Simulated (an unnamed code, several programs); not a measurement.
LiLuO₂ (I4_1/amd) from a database structure, relaxed with r2SCAN in the unnamed code (plane waves, PAW): the symmetry is I4_1/amd (No. 141, tetragonal); conventional cell a = 4.355 Å, c = 9.982 Å, 11.83 Å³ an atom. Li is surrounded by 4 O at 2.19 Å; Lu is surrounded by 6 O at 2.19–2.25 Å; O is surrounded by 2 Li at 2.19 Å and 3 Lu at 2.19–2.25 Å. The cell was then scaled with its shape and fractional coordinates held, which makes it stiffer than a relaxed compression. Calculated for a static, non-magnetic cell.

```
V (Å³/atom)  E (meV/atom)
     11.123         22.01
     11.478          5.23
     11.833          0.00
     12.543         17.79
```

Q: Pass a cubic E = c₀ + c₁u + c₂u² + c₃u³, with u = V − 11.744 Å³, through these points.

A: c₀ = 0.31, c₁ = -7.136, c₂ = 41.068, c₃ = -5.9605 (meV and Å³).

Q: Where is the minimum, and what bulk modulus follows?

A: dE/du = 0 at u = +0.089, so V₀ = 11.83 Å³. B = V₀ d²E/dV² = 11.83 × (2c₂ + 6c₃u) = 11.83 × 78.967 = 934 meV/Å³, and 1 meV/Å³ is 0.16022 GPa: 150 GPa. A third-order Birch-Murnaghan fit to all five points gives 11.83 Å³ and 148 GPa.

Q: Predict the energy and the pressure at the withheld volume, 12.188 Å³.

A: With u = +0.444: E ≈ 4.72 meV and P = −dE/dV ≈ -4.13 GPa. The run gives 4.66 meV and, from its stress, -4.11 GPa.

Timing: 5 of the runs behind this (r2SCAN single point; inputs of 8 atoms) needed 22 to 25 s of wall time each (median 23 s), on 2 threads of Arm Neoverse V1. Launch command: `dft run input.yaml --threads 2 --pin off --max-ram 3686MiB --backend cpu --events-out ev --progress --plain --runs-dir out`. The hosts were shared with other jobs. The unnamed code was a development build.
